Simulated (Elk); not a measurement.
AlN (P6_3mc), momentum density and Compton profiles: input and output

Method: LDA, all-electron APW+lo in Elk 11.2.3 with local patches, scalar-relativistic.

The folder already holds the converged ground state.

The species files are Elk's own with the sphere radii set to Al 1.79, N 1.47 bohr, and with local orbitals added for empty shells (Al d).

Launched as:

```sh
OMP_NUM_THREADS=2 elk
```

Input:

```
tasks
  1
  170

xctype
  3

rgkmax
  7.5

gmaxvr
  14.0

lmaxapw
  9

lmaxo
  7

lmaxi
  2

nrmtscf
  1.5

lradstp
  4

nempty
  4

epspot
  1e-06

epsengy
  0.0001

maxscl
  1

swidth
  0.001

lorbcnd
  .true.

nxlo
  3

hkmax
  8

sppath
  './'

avec
  5.88271742598 0.00000000000 0.00000000000
  -2.94135871298 5.09458273418 0.00000000000
  0.00000000000 0.00000000000 9.41272582676

atoms
  2
  'Al.in'
  2
  0.333333333333 0.666666666667 0.000000000000   0.000 0.000 0.000
  0.666666666667 0.333333333333 0.500000000000   0.000 0.000 0.000
  'N.in'
  2
  0.333333333333 0.666666666667 0.380000000000   0.000 0.000 0.000
  0.666666666667 0.333333333333 0.880000000000   0.000 0.000 0.000

ngridk
  8 8 6
```

Each profile then takes a call of task 171 with its own line, for the last one:

```
tasks
  171

hkmax
  8

plot1d
  2 17
  0.0 0.0 0.0
  0.0000000000 0.0000000000 5.9923273732
```

Output (shortened where marked):

```
| Elk code version 11.2.3 |

All units are atomic (Hartree, Bohr, etc.)

| Ground-state run resuming from STATE.OUT |

Lattice vectors :
   5.882717426       0.000000000       0.000000000
  -2.941358713       5.094582734       0.000000000
   0.000000000       0.000000000       9.412725827

Reciprocal lattice vectors :
   1.068075322      0.6166535745      -0.000000000
   0.000000000       1.233307149       0.000000000
   0.000000000      -0.000000000      0.6675202723

Unit cell volume      :    282.0993048
Brillouin zone volume :   0.8793010447

Muffin-tin inner radius fraction :   0.1000000000E-01

Nuclei treated as point charges

Species : 1 (Al)
 parameters loaded from : Al.in
 name : aluminium
 nuclear charge    :   -13.00000000
 electronic charge :    13.00000000
 atomic mass :    49184.33496
 muffin-tin radius :    1.790000000
 number of radial points in muffin-tin :    597
 inner part over the whole radius :   0.9573586387E-02
 number on inner part of muffin-tin    :    417
 approximate nuclear radius :   0.5839653600E-04
 number of mesh points to nuclear radius :    197
 atomic positions (lattice), magnetic fields (Cartesian) :
  1 :   0.00000000  0.00000000  0.00000000    0.00000000  0.00000000  0.00000000
  2 :   0.33333333  0.66666667  0.50000000    0.00000000  0.00000000  0.00000000

Species : 2 (N)
 parameters loaded from : N.in
 name : nitrogen
 nuclear charge    :   -7.000000000
 electronic charge :    7.000000000
 atomic mass :    25532.65216
 muffin-tin radius :    1.470000000
 number of radial points in muffin-tin :    449
 inner part over the whole radius :   0.9543553864E-02
 number on inner part of muffin-tin    :    309
 approximate nuclear radius :   0.4939692610E-04
 number of mesh points to nuclear radius :    139
 atomic positions (lattice), magnetic fields (Cartesian) :
  1 :   0.00000000  0.00000000  0.38000000    0.00000000  0.00000000  0.00000000
  2 :   0.33333333  0.66666667  0.88000000    0.00000000  0.00000000  0.00000000

[... 29 lines left out ...]

Maximum angular momentum used for
 APW functions            :    9
 outer part of muffin-tin :    7
 inner part of muffin-tin :    2

Total nuclear charge    :   -40.00000000
Total core charge       :    12.00000000
Total valence charge    :    28.00000000
Total excess charge     :    0.000000000
Total electronic charge :    40.00000000

Effective Wigner radius, rₛ :    1.189646155

Number of empty states         :     16
Total number of valence states :     31
Total number of core states    :     12

Conduction state local-orbitals added automatically
Third-order local-orbitals added for an l without core states : F
Total number of local-orbitals :    386

Exchange-correlation functional :      3     0     0
 Perdew-Wang/Ceperley-Alder, Phys. Rev. B 45, 13244 (1992)
 gradient requirement :    0
 local density approximation (LDA)

Smearing type :    3
 Fermi-Dirac
Smearing width :   0.1000000000E-02
Effective electronic temperature (K) :    315.7750248

Mixing type :    3
 Broyden mixing, J. Phys. A: Math. Gen. 17, L317 (1984)

Potential read in from STATE.OUT

| Self-consistent loop started |

| Loop number : 1 |

Reached self-consistent loops maximum

Energies :
 Fermi                       :     0.23804056669587
 sum of occupied eigenvalues :     -310.55873576490
 electron kinetic            :      592.63744252334
 core electron kinetic       :      446.38195110212
 Coulomb                     :     -1136.8871915090
 Coulomb potential           :     -839.05351155376
 nuclear-nuclear             :     -138.41854329942
 electron-nuclear            :     -1161.3691925761
 Hartree                     :      162.90054436650
 Madelung                    :     -717.36043573215
 xc potential                :     -64.142666734490
 exchange                    :     -45.643883725741
 correlation                 :     -2.9527774720934
 electron entropic           :    -0.19596506713574E-11
 total energy                :     -592.84641018352

Density of states at Fermi energy :   0.9997966546E-07
 (states/Hartree/unit cell)

Estimated indirect band gap :   0.1556625841
 from k-point 1 to k-point 1
Estimated direct band gap   :   0.1556625841
 at k-point 1

Charges :
 core                        :    12.00000000
 valence                     :    28.00000000
 interstitial                :    7.379096751
 muffin-tins (core leakage)
  species : 1 (Al)
   atom 1                    :    10.68194684     (  0.4257539467E-02)
   atom 2                    :    10.68194684     (  0.4257539467E-02)
  species : 2 (N)
   atom 1                    :    5.628504787     (  0.5679298117E-05)
   atom 2                    :    5.628504787     (  0.5679298117E-05)
 total in muffin-tins        :    32.62090325
 total calculated charge     :    39.99141843
 total charge                :    40.00000000
 error                       :   0.8581570262E-02

| Self-consistent loop stopped |

Warning : core states of species 1 leak from the muffin-tin :   0.4257539467E-02
```

The tasks finished; they iterate nothing. With maxscl 1, task 1 only solves the bands in the stored potential.

**Compton profiles**

Directional Compton profiles J(p) of the electrons in bands (cores left out) of a crystal in the impulse approximation, Kohn-Sham momentum density, no correlation correction, a cell; Cartesian axes as in the input.

```json
{"Directions": "x, y, z"}
```

| momentum (bohr⁻¹) | profile first (bohr) | second less first (bohr) | third less first (bohr) |
| --- | --- | --- | --- |
| 0 | 10.15 | 0.008 | -0.036 |
| 0.25 | 9.9 | -0.084 | -0.089 |
| 0.5 | 8.703 | 0.084 | 0.097 |
| 0.75 | 7.08 | 0.041 | 0.035 |
| 1 | 5.303 | -0.211 | -0.216 |
| 1.25 | 3.432 | 0.086 | 0.094 |
| 1.5 | 2.545 | 0.096 | 0.133 |
| 1.75 | 2.1 | 0.037 | 0.053 |
| 2 | 1.805 | -0.041 | -0.044 |
| 2.25 | 1.506 | -0.038 | -0.053 |
| 2.5 | 1.243 | -0.004 | -0.032 |
| 2.75 | 1.041 | 0.01 | -0.011 |
| 3 | 0.8824 | 0.007 | 0.004 |
| 3.25 | 0.7503 | -0.003 | 0.007 |
| 3.5 | 0.6187 | 0.002 | 0.017 |
| 3.75 | 0.509 | 0.005 | 0.014 |
| 4 | 0.4197 | 0.004 | 0.004 |

Known limits: the listed cell is idealised, measured hot or off later refinements; this read-out of Elk was held against a second program or published values on a few crystals only; momentum cutoff trims the tails of tight shells.

Time and hardware: 100 s on 2 threads of Arm Neoverse V1, with other jobs on the host, peak memory 0.13 GiB.
